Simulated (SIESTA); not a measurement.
# TePb: equation of state with PBE

The system is TePb.

```
Pb Te
1.0
     0.00000    3.23100    3.23100
     3.23100    0.00000    3.23100
     3.23100    3.23100    0.00000
Pb Te
1 1
Direct
  0.00000 0.00000 0.00000
  0.50000 0.50000 0.50000
```

```yaml
Program: SIESTA 5.4.2
Task: equation of state
Functional: PBE
Potentials_or_basis: SPMS 1.0 (PBE files) or PseudoDojo by element
Basis: DZP (energy shift 0.002 Ry)
Grid_cutoff: 500 Ry
Energy_shift: 0.002 Ry
k_mesh: 7 × 7 × 7
Occupations: fermi-dirac, width 0.05 eV
Spin: no spin polarisation
```

The equilibrium volume is 36.54 Å³/atom (rough: see the caveat). The bulk modulus is 34 GPa (rough).

Energy against volume, from the lowest point:
| volume (Å³/atom) | energy (meV/atom) |
| --- | --- |
| 31.706 | 93.63 |
| 32.380 | 65.41 |
| 33.055 | 43.04 |
| 33.730 | 26.12 |
| 34.404 | 13.44 |
| 35.079 | 4.90 |
| 35.753 | 0.00 |

All runs of the series together: 3.4 min on 1 thread of Arm Neoverse V2, on a shared host.

Caveat: the minimum lies near or beyond the end of the volumes run; this odd mesh misses L, where the gap lies, so gap, dielectric constants and Born charges aren't listed; semicore shells carry a single zeta, which can move pressures by several GPa and volumes by a few percent; the basis of atomic orbitals isn't converged, which shifts pressures, moduli and gaps. Spin-orbit coupling is left out, which matters for the levels of Pb, Te.
